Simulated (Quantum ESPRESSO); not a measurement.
## FeBiO3 under changes of volume

One of the cells (12.498 Å³/atom); the others are scaled copies at fixed shape and fractional positions:

```
Bi Fe O
1.0
     2.79380    1.61300    4.62233
    -2.79380    1.61300    4.62233
     0.00000   -3.22600    4.62233
Bi Fe O
2 2 6
Direct
  0.50000 0.50000 0.50000
  0.00000 0.00000 0.00000
  0.27880 0.27880 0.27880
  0.77880 0.77880 0.77880
  0.55770 0.10270 0.97670
  0.10270 0.97670 0.55770
  0.97670 0.55770 0.10270
  0.05770 0.47670 0.60270
  0.60270 0.05770 0.47670
  0.47670 0.60270 0.05770
```

| Property | Result |
| --- | --- |
| Program | Quantum ESPRESSO 7.5 |
| Functional | LDA |
| Potentials or basis | PseudoDojo 0.4.1 SR LDA standard |
| Cutoff | 1225 eV |
| Density cutoff | 4898 eV |
| k mesh | 2 × 2 × 2 |
| Occupations | fermi-dirac, width 0.05 eV |
| Spin | collinear spin, ferromagnetic start |
| Starting moments | [0.0, 0.0, 3.0, 3.0, 0.0, 0.0, 0.0, 0.0, 0.0, 0.0] μB |

| volume (Å³/atom) | energy over the lowest point (meV/atom) | pressure (GPa) | moment (μB per cell) |
| --- | --- | --- | --- |
| 11.748 | 0.49 | 2.1 | 8.67 |
| 11.998 | 0.00 | -1.8 | 8.73 |
| 12.248 | 5.51 | -5.3 | 8.74 |
| 12.498 | 16.31 | -8.5 | 8.75 |
| 12.748 | 31.82 | -11.3 | 8.75 |
| 12.998 | ? | ? | ? |
| 13.248 | 74.92 | -16.1 | 8.75 |

Q: What does the run at 12.998 Å³/atom give?

A: Energy over the lowest point 51.51 meV/atom; pressure -13.8 GPa; moment 8.75 μB per cell.

Worked out: A Birch-Murnaghan fit of order 3 (a polynomial in V^(-2/3)) to the other rows has its minimum at 11.89 Å³/atom with B0 = V·E''(V) = 192 GPa and B' = 4.7 at fixed shape and positions, which overstates the stiffness. It gives 51.52 meV/atom at 12.998 Å³/atom, against the run's 51.51, and -dE/dV = -13.9 GPa, against -13.8. A parabola through the other rows of the moment, of slope -0.027 μB per Å³/atom there, gives 8.76 μB, against the run's 8.75.

Energies are extrapolated to zero smearing.

Caveats: all runs use coarse meshes; only a ferromagnetic start was run, and an antiferromagnetic order may lie lower in energy.

Timing: 7 timed runs behind this (LDA single point; inputs of 10 atoms) needed 82 s to 3 min of wall time each (median 2 min), on 2 MPI ranks of Arm Neoverse V1. Launch command: `OMP_NUM_THREADS=1 mpirun -n 2 pw.x -in pw.in > pw.out`. The hosts were shared with other jobs.
